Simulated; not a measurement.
## GdCu2: the effect of functional

GdCu2:

```
Gd Cu
1.0
    -2.15172    3.44116    3.63666
     2.15172   -3.44116    3.63666
     2.15172    3.44116   -3.63666
Gd Cu
2 4
Direct
  0.29336 0.04336 0.25000
  0.70664 0.95664 0.75000
  0.28102 0.33501 0.94601
  0.71898 0.66499 0.05399
  0.11100 0.66499 0.44601
  0.88900 0.33501 0.55399
```

The cell is a database's computed one.

Alike in all runs:

| Item | Value |
| --- | --- |
| Program | unnamed code |
| Task | projected density of states |
| Potentials or basis | built-in PAW |
| k mesh | 7 × 7 × 7 |
| Occupations | fermi-dirac, width 0.05 eV |
| Spin | collinear spin, ferromagnetic start |
| Starting moments | [7.0, 7.0, 0.6, 0.6, 0.6, 0.6] μB |

One run gave: pressure -2.6 GPa; moment 14.33 μB; largest force 0.05 eV/Å. Which functional did it use?
A. PBEsol
B. LDA
C. r2SCAN

A.

| functional | cutoff | pressure (GPa) | moment (μB) | largest force (eV/Å) |
| --- | --- | --- | --- | --- |
| LDA | 420 eV (not typed: the program's choice for these potentials) | -6.2 | 14.25 | 0.12 |
| PBEsol | 420 eV (not typed: the program's choice for these potentials) | -2.6 | 14.33 | 0.05 |
| r2SCAN | 500 eV (not typed: the program's choice for these potentials) | -0.1 | 14.91 | 0.02 |

Caveats: spin-orbit coupling is left out, which moves the levels of the heavy elements; without U or exact exchange the f levels are misplaced, which can close gaps and shift moments and volumes; the PAW data sets come from PBE, with cores solved anew for the run's functional, which leaves a small shift of forces and pressure; the density of states is complete only up to the lowest level of the last band computed; the magnetic or orbital state may not be the lowest (some runs).

Cost: 3 timed runs behind this (inputs of 6 atoms) took 47 to 93 s of wall time each, on 2 threads of AMD EPYC 9R45 (Zen 5). Launch command: `dft run input.yaml --threads 2 --pin off --max-ram 5632MiB --backend cpu --events-out ev --progress --plain --runs-dir out`. The hosts were shared, so the times are rough. The program was a development build.
